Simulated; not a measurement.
Input and command of a calculation (plane waves; scalar-relativistic PAW potentials unless the input names others):

```yaml
crystal:
  lattice:
    - [3.1457762098, 0.0, 0.0]
    - [-1.5728881049, 2.7243221123, 0.0]
    - [0.0, 0.0, 16.9534209708]
  atoms:
    - { symbol: W, position: [0.3504338913, 0.6199470735, 0.0] }
    - { symbol: S, position: [0.6666666667, 0.3333333333, 0.907576148] }
    - { symbol: S, position: [0.6666666667, 0.3333333333, 0.092423852] }
basis:
  ecutwfc: 30
kpoints:
  mp_grid: { grid: [12, 12, 2] }
hamiltonian:
  xc: pbesol
scf:
  occupations: { method: gaussian, width: 0.05 }
  max_iter: 50
output:
  forces: true
  eigenvalues: true
  stress: true
```

```bash
dft run input.yaml --threads 1 --pin off --max-ram 2560MiB --backend cpu --events-out ev --progress --plain --runs-dir out
```

Abridged log:
```
Pseudopotentials: kind: paw
Pseudopotential: W, paw, valence charge 14, recommended cutoff 420 eV (normal)
Pseudopotential: S, paw, valence charge 6, recommended cutoff 420 eV (normal)
Functional definition: PBEsol
Crystal: 3 atoms, lattice volume = 145.293 Å³
Basis set: ecut = 30 eV, 69 PW (Γ), exchange–correlation on 16×16×64 points (8 copies of the dense FFT grid, shifted against one another)
Bands: 17, of which v1, the nominal top of the filled ones, is band 13 counted from 1 (12 counted from 0)
Symmetry: 2 space group operations
Space group: Pm (ITA 6), of the structure as read, at distance tolerance 5.3e-5 Å
k-points: 148 of 288 (time reversal used)
Initial density: superposition of atomic densities (neutral atoms: chi_scale 0, normalization atom), corrected by the library's trained network
Initial wavefunctions: pseudopotential atomic-orbital guess
Functional: x = pbesol(κ = 0.804, μ = 0.12345679), c = pbesol(β = 0.046)
SCF iter   1: F=—  HF=-11717.975025 eV  |F-HF|=—  |Δ(HF+E_count)|=         —  Δρ=3.71e-1  dr2=5.51e2  ethr=1.77e-3  ⟨swp⟩=1.1  Hψ=8062  notcnv=0
SCF iter   2: F=—  HF=-11450.167187 eV  |F-HF|=—  |Δ(HF+E_count)|=    2.68e2  Δρ=6.26e-2  dr2=2.13e1  ethr=1.77e-3  ⟨swp⟩=1.0  Hψ=17973  notcnv=0
automatic band count: the SCF goes on with 21 bands, as 17 were too few: the levels above may hold too much charge
SCF iter   3: F=—  HF=-11438.993250 eV  |F-HF|=—  |Δ(HF+E_count)|=    1.12e1  Δρ=8.08e-3  dr2=4.11e0  ethr=1.77e-3  ⟨swp⟩=3.1  Hψ=7849  notcnv=0  defer=343
SCF iter   4: F=—  HF=-11437.186563 eV  |F-HF|=—  |Δ(HF+E_count)|=    1.81e0  Δρ=5.72e-3  dr2=1.39e0  ethr=1.77e-3  ⟨swp⟩=3.5  Hψ=7777  notcnv=0  defer=382
SCF iter   5: F=—  HF=-11436.375132 eV  |F-HF|=—  |Δ(HF+E_count)|=   8.11e-1  Δρ=1.60e-3  dr2=1.50e-2  ethr=1.77e-3  ⟨swp⟩=4.9  Hψ=8841  notcnv=0  defer=457
SCF iter   6: F=—  HF=-11436.373779 eV  |F-HF|=—  |Δ(HF+E_count)|=   1.35e-3  Δρ=2.79e-4  dr2=8.08e-4  ethr=5.78e-5  ⟨swp⟩=3.2  Hψ=5667  notcnv=0  defer=443
SCF iter   7: F=—  HF=-11436.373405 eV  |F-HF|=—  |Δ(HF+E_count)|=   3.74e-4  Δρ=2.53e-5  dr2=1.61e-6  ethr=3.11e-6  ⟨swp⟩=2.2  Hψ=4771  notcnv=0  defer=441
SCF iter   8: F=—  HF=-11433.478835 eV  |F-HF|=—  |Δ(HF+E_count)|=    2.89e0  Δρ=1.69e-4  dr2=9.79e-5  ethr=3.85e-10  ⟨swp⟩=18.9  Hψ=29062  notcnv=0
SCF iter   9: F=—  HF=-11433.478838 eV  |F-HF|=—  |Δ(HF+E_count)|=   3.03e-6  Δρ=1.74e-4  dr2=1.03e-4  ethr=6.19e-9  ⟨swp⟩=1.0  Hψ=2692  notcnv=0
SCF iter  10: F=—  HF=-11433.478794 eV  |F-HF|=—  |Δ(HF+E_count)|=   4.46e-5  Δρ=8.41e-5  dr2=2.49e-5  ethr=6.19e-9  ⟨swp⟩=3.4  Hψ=5257  notcnv=0
SCF iter  11: F=—  HF=-11433.478781 eV  |F-HF|=—  |Δ(HF+E_count)|=   1.21e-5  Δρ=3.26e-5  dr2=3.74e-6  ethr=6.19e-9  ⟨swp⟩=3.4  Hψ=4868  notcnv=0
SCF iter  12: F=—  HF=-11433.478779 eV  |F-HF|=—  |Δ(HF+E_count)|=   2.05e-6  Δρ=6.54e-6  dr2=1.51e-7  ethr=6.19e-9  ⟨swp⟩=2.2  Hψ=3817  notcnv=0
SCF iter  13: F=-11433.478779 eV  HF=-11433.478779 eV  |F-HF|=2.84e-9  |Δ(HF+E_count)|=   8.02e-8  Δρ=1.05e-6  dr2=3.77e-9  ethr=3.85e-10  ⟨swp⟩=6.5  Hψ=12060  notcnv=0
SCF 1 converged in 13 iterations: F = -11433.478779 eV  dr2 = 3.77e-9
SCF converged after 13 iterations
Free energy (F): -11433.478779 eV
Harris-Foulkes:  -11433.478779 eV  (|F-HF|=2.84e-9)
Internal energy: -11433.477825 eV  (E = F + TS)
E sigma→0 (E₀):  -11433.478302 eV
Entropy (-TS):   -0.000954 eV (-0.318 meV/atom)
Fermi energy:    1.760951 eV
--- Forces (eV/Å), atoms counted from 1 ---
  atom   1  W    -20.15253518    15.60525667     0.00000000
  atom   2  S     10.07833623    -7.80137822   -98.72185159
  atom   3  S     10.07833623    -7.80137822    98.72185159
--- Stress (GPa, compression-positive) ---
      375.741027     -33.033522       0.000000
      -33.033522     305.567107       0.000000
        0.000000       0.000000     315.871629
  P = ⅓ Tr σ = 332.3933 GPa (3323.933 kbar)
```

What should be changed?

The fault is a cutoff far too low (basis.ecutwfc: 420 → 30, the first being the value of the sound run). Setting it back cures it. The log, from which this was withheld above, says: «Warning: basis.ecutwfc = 30 eV is below the records' recommended 420 eV, and the density's cutoff is lower with it unless basis.ecutrho_ratio is high enough to keep the records' density cutoff: compare with a run at a higher cutoff» The run converged all the same, with an energy at zero smearing 198.4 eV/atom above the reference's, pressure 332.39 GPa, largest force 99.541 eV/Å, no gap on the mesh, so convergence alone doesn't show that an input is right. A reference run from the same start on usual settings converged with pressure 0.91 GPa, largest force 4.009 eV/Å, gap on the mesh 1.75 eV.

It took 3.2 s on 1 thread of Arm Neoverse V2, on a shared host, peak memory 0.26 GiB.